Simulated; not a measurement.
Simulated. Plane-wave DFT: an element X is put into a periodic supercell of the crystal below and the atoms relax. X is one of the candidates, and is told by the neutral defect's formation energy over the elements (uncorrected), its moments where the run had spin, and its relaxed neighbours, eight at most.

```
cell
1.0
     5.1609    0.0000   -0.0054
     0.0000    5.2121    0.0000
    -0.8931    0.0000    5.2769
Hf O
4 8
Direct
  0.2757 0.4571 0.7084
  0.7243 0.9571 0.7916
  0.7243 0.5429 0.2916
  0.2757 0.0429 0.2084
  0.4492 0.7428 0.9766
  0.5508 0.2428 0.5234
  0.5508 0.2572 0.0234
  0.4492 0.7572 0.4766
  0.0671 0.3286 0.3484
  0.9329 0.8286 0.1516
  0.9329 0.6714 0.6516
  0.0671 0.1714 0.8484
```

| quantity | value |
| --- | --- |
| host atoms in supercell | 24 |
| functional | PBE |
| wave cutoff | 420 eV |
| k mesh | 2, 2, 2 |
| k shift | 0.5, 0.5, 0.5 mesh steps |
| gaussian smearing | 0.02 eV |
| start displacement | 0 angstrom |
| electrons started on | no chosen atoms |
| candidate elements | C, P, Cl, Sc, Cu, In |
| found formation energy | 8.08 eV |
| found largest move from host sites | 1.335 angstrom |

```tsv
supercell vector	supercell times a (host cell vectors)	supercell times b (host cell vectors)	supercell times c (host cell vectors)
A	-1	0	-1
B	1	1	0
C	1	-1	0
```

```csv
change element,change kind,change place a (host cell vectors),change place b (host cell vectors),change place c (host cell vectors)
X,on Hf,0.2757,-0.5429,-0.2916
```

| found neighbour element | found neighbour distance (angstrom) |
| --- | --- |
| O | 1.283 |
| O | 1.285 |
| O | 1.316 |
| O | 2.551 |
| Hf | 2.594 |

Q: Which element is X?

A: C.

Caveats: the supercell is small.

Timing: the PBE relaxation behind this (24 atoms in its input) took 38 s on 8 threads of Intel Xeon 6975P-C (Granite Rapids), with a peak memory of 1.3 GiB. The command was `dft run input.yaml --threads 8 --pin off --max-ram 16384MiB --backend cpu --events-out ev --progress --plain --runs-dir out`. The machine was shared with other jobs. The program was a development build.
